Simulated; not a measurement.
Crystal: SrCu2As2.

```
Sr As Cu
1.0
    -2.09277    2.09277    5.41093
     2.09277   -2.09277    5.41093
     2.09277    2.09277   -5.41093
Sr As Cu
1 2 2
Cartesian
  0.0000 0.0000 0.0000
  0.0000 0.0000 4.0070
  0.0000 0.0000 6.8149
  0.0000 2.0928 2.7055
  2.0928 0.0000 2.7055
```

The cell is a database's computed one.

| Property | Result |
| --- | --- |
| Program | unnamed code |
| Task | relaxation of cell and atoms |
| Functional | BLYP |
| Potentials or basis | built-in PAW |
| Cutoff | 420 eV (not typed: the program's choice for these potentials) |
| k mesh | 9 × 9 × 9 |
| Occupations | fermi-dirac, width 0.05 eV |
| Spin | no spin polarisation |

At the start: volume 18.96 Å³/atom.

Question: How do energy, volume and symmetry change on relaxing?

Answer: It ends after 9 steps and the volume is 20.86 Å³/atom (+10.0 %); space group I4/mmm (No. 139, to 0.05 Å).

Step by step:
```tsv
step	energy change (eV)	largest force (eV/Å)	volume (Å³)
1	0.0000	0.2873	94.79
2	-0.1690	0.2953	103.61
3	-0.1828	0.0970	104.11
4	-0.1849	0.0050	104.20
5	-0.1850	0.0038	104.19
6	-0.1851	0.0005	104.23
7	-0.1879	0.0013	104.23
8	-0.1879	0.0002	104.30
9	-0.1879	0.0002	104.30
```

Final structure:
```
Sr As Cu
1.0
    -2.14178    2.14178    5.68444
     2.14178   -2.14178    5.68444
     2.14178    2.14178   -5.68444
Sr As Cu
1 2 2
Direct
  0.00000 0.00000 0.00000
  0.36956 0.36956 0.00000
  0.63044 0.63044 0.00000
  0.75000 0.25000 0.50000
  0.25000 0.75000 0.50000
```

Caveat: the plane-wave basis is chosen anew once the cell has moved, so the energies of steps on either side of that aren't comparable; the PAW data sets come from PBE, with cores solved anew for the run's functional, which leaves a small shift of forces and pressure.

Run time: the BLYP cell relaxation behind this (5 atoms in its input) took 53 s on 2 threads of Intel Xeon Platinum 8488C (Sapphire Rapids), with a peak memory of 0.65 GiB. The command was `dft run input.yaml --threads 2 --pin off --max-ram 5632MiB --backend cpu --events-out ev --progress --plain --runs-dir out`. The host was shared, so the time is rough. The program was a development build.
